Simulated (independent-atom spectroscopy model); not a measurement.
**Photoelectron survey of Rb₂MgH₄**

Material: Rb₂MgH₄, density 2.228 g/cm³ (from a DFT-relaxed cell). Peak areas are calculated for a homogeneous solid (computed cross sections, dipole angular factors, TPP-2M paths, tabulated binding energies of the elements, no chemical shifts). The TPP-2M gap parameter is set to 0, which shortens the paths if the solid is an insulator. At this photon energy non-dipole terms are ignored and TPP-2M is extrapolated. Listed are full shells bound by more than 14 eV, with kinetic energy above 150 eV and area above 1 % of the strongest (a doublet is listed only if both partners pass the cuts on binding and kinetic energy, and then whole if its stronger partner passes 1 %); Auger lines and the 2s levels of N, O and F are left out, and shallow levels are bands in real solids.

Conditions: photon energy 9251.7 eV, 60° between source and analyser.

```tsv
binding energy (eV)	assignment	relative intensity
15.3	Rb 4p3/2	1.4
16.3	Rb 4p1/2	0.82
30.5	Rb 4s	2.8
112.0	Rb 3d5/2	1.2
113.0	Rb 3d3/2	0.85
239.1	Rb 3p3/2	13.7
248.7	Rb 3p1/2	7.7
326.7	Rb 3s	19.9
1303.0	Mg 1s	14.6
1804.0	Rb 2p3/2	80.3
1864.0	Rb 2p1/2	44.8
2065.0	Rb 2s	100.0
```

No peak is listed for H: its lines are not excited, lie outside the range or fall under the cut.
